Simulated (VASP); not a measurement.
Write the native input for VASP 6.6.1 that does the following.

```yaml
Task: single point
Functional: PBE
Potentials_or_basis: VASP PAW PBE potentials, release 64 (K_sv, S)
Cutoff: 520 eV
k_mesh: 4 × 4 × 5
Occupations: fermi-dirac, width 0.05 eV
Spin: no spin polarisation
Further_INCAR_settings: ALGO = Normal; EDIFF = 1e-07; NBANDS = 57
```

The structure of KS lies in POSCAR:

```
KS
1.0
    8.5125437009      0.0000000000      0.0000000000
   -4.2562718504      7.3720790958      0.0000000000
    0.0000000000      0.0000000000      5.8461401200
K S
6 6
Direct
    0.3123170000      0.0043620000      0.0048480000
    0.6901330000      0.6919290000      0.0021060000
   -0.0012880000      0.3090370000     -0.0033240000
    0.6404960000     -0.0017880000      0.5002540000
    0.3548890000      0.3539510000      0.4911690000
    0.0040250000      0.6409070000      0.4910120000
    0.0104920000      0.0052210000      0.3187750000
    0.0003050000      0.0040740000      0.6773200000
    0.3277390000      0.6617060000      0.1818710000
    0.3343760000      0.6636620000      0.8207580000
    0.6574640000      0.3197400000      0.8169340000
    0.6704970000      0.3335530000      0.1740420000
```

The cell comes from a database or a generator and needn't be the stable form of this composition.

The cell isn't the ideal one: atoms moved at random, drawn with an rms of 0.05 Å.

These files were run (other wordings do the same):

INCAR

```
SYSTEM = KS
  ALGO = Normal
  EDIFF = 1E-7
  ENCUT = 520
  GGA = PE
  ISIF = 2
  ISMEAR = -1
  LASPH = .True.
  LCHARG = .False.
  LREAL = .False.
  LWAVE = .False.
  NBANDS = 57
  NELM = 80
  PREC = Accurate
  SIGMA = 0.05
```

KPOINTS

```
k-points
0
Gamma
  4 4 5
  0 0 0
```

Potentials or basis: VASP PAW PBE potentials, release 64 (K_sv, S).

Command:

```bash
$ cat potpaw_PBE.64/K_sv/POTCAR potpaw_PBE.64/S/POTCAR > POTCAR
$ mpirun -np 1 vasp_std > vasp.out
```

It gave:

- Pressure: 1.0 GPa
- Largest force: 0.745 eV/Å
- Band gap on the k mesh: 1.75 eV, indirect (least direct gap 2.06 eV)

Caveat: an odd mesh through Γ misses points on the zone boundary, where band edges often lie.

Run time: 20 min on 1 thread of Intel(R) Xeon(R) Platinum 8488C (Sapphire Rapids), on a shared host, peak memory 0.85 GiB.
